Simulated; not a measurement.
**A series in space group F-43m**

All 4 crystals share space group F-43m (No. 216) and the same kinds of sites, 2 atoms in the primitive cell. They are database entries and needn't be the stable phases. The set is a selection: crystals with gaps under 0.25 eV or edges off the refined points were left out. Cells are relaxed by PAW under the functional.

Quantity: Kohn-Sham band edges (generalised Kohn-Sham for r²SCAN; the gap between refined extrema, the direct gap on the fine mesh). Level: r²SCAN, all-electron LAPW, scalar-relativistic.

| crystal | cell (conventional) | fine k mesh | smearing (eV) |
| --- | --- | --- | --- |
| GaAs | a = 5.667 Å | 12×12×12 | none |
| GaSb | a = 6.133 Å | 12×12×12 | none |
| BP | a = 4.537 Å | 16×16×16 | none |
| AlP | a = 5.478 Å | 12×12×12 | none |

Question: Rank them by least direct gap, lowest first.
A. AlP
B. GaSb
C. GaAs
D. BP

Answer: B (0.42 eV), C (0.96 eV), D (3.60 eV), A (3.90 eV).

All values:

| crystal | gap (eV) | least direct gap (eV) | electron conductivity mass (mₑ) | ε∞ without local fields (PAW) |
| --- | --- | --- | --- | --- |
| GaAs | 0.96 | 0.96 | 0.051 | 11.69 |
| GaSb | 0.42 | 0.42 | 0.023 | 15.64 |
| BP | 1.41 | 3.60 | 0.302 | 8.82 |
| AlP | 1.92 | 3.90 | 0.320 | 7.65 |

Known limits: no spin-orbit coupling on heavy atoms (GaAs, GaSb); semilocal gaps are low, and light masses and ε∞ follow the gap.

Cost: 12 timed runs behind this (inputs of 2 atoms) took 4.4 s to 2.3 min of wall time each (median 32 s), on one thread of various Arm Neoverse and Intel Xeon processors. Launch command: `dft run input.yaml --threads 1 --pin off --max-ram 3072MiB --backend cpu --events-out ev --progress --plain --runs-dir out`. The hosts were shared with other jobs. The program was a development build.
